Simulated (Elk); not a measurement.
An Elk run on CuS with settings drawn from a wide range, so not all are converged; totals and levels move with the basis, and no second program has checked them. Method: DFT, Wu-Cohen GGA, all-electron APW+lo, Dirac cores, scalar-relativistic bands in Elk 11.2.3 with local patches. Elk's input is in atomic units.

Command: `OMP_NUM_THREADS=1 elk` The run took 25 s on 1 thread of Arm Neoverse N1 (shared host), peak memory 0.05 GiB.

```
tasks
  0
  110
  115
  21

xctype
  26

rgkmax
  7

gmaxvr
  12

lmaxapw
  8

lmaxo
  8

lmaxi
  3

nrmtscf
  1.5

nempty
  4

epspot
  1e-07

epsengy
  0.0001

maxscl
  60

swidth
  0.0005

stype
  3

lradstp
  4

mixtype
  3

hmaxvr
  4

tforce
  .true.

sppath
  './'

avec
  0.00000000000 4.80965641487 4.80965641487
  4.80965641487 0.00000000000 4.80965641487
  4.80965641487 4.80965641487 0.00000000000

atoms
  2
  'Cu.in'
  1
  0.750000000000 0.750000000000 0.750000000000   0.000 0.000 0.000
  'S.in'
  1
  0.000000000000 0.000000000000 0.000000000000   0.000 0.000 0.000

ngridk
  6 6 6

plot1d
  8 30
  0.0000000000 0.0000000000 0.0000000000
  -0.5000000000 -0.5000000000 0.0000000000
  -0.3750000000 -0.3750000000 0.2500000000
  -0.3750000000 0.0000000000 0.3750000000
  0.0000000000 0.0000000000 0.0000000000
  -0.0000000000 -0.0000000000 0.5000000000
  -0.5000000000 -0.2500000000 0.2500000000
  -0.5000000000 -0.5000000000 0.0000000000
```

Muffin-tin radii in the species files: S 1.85, Cu 2.02 bohr.

The cell is the one relaxed in the Materials Project (mp-760381), not relaxed further here; entries there can be hypothetical. The listed cell was then made from it by scaling, straining or moving an atom.

Task: What does the run give?

Result: It converged; total energy -2053.5523 Ha, charge error 0.0020 e; sphere charges Cu1 27.43, S2 13.40 e; gap none; Cu1 core levels 1s 8844.6, 2s 1060.0, 2p1/2 928.8, 2p3/2 908.3, 3s 112.5 eV below the Fermi level; 18 SCF iterations.
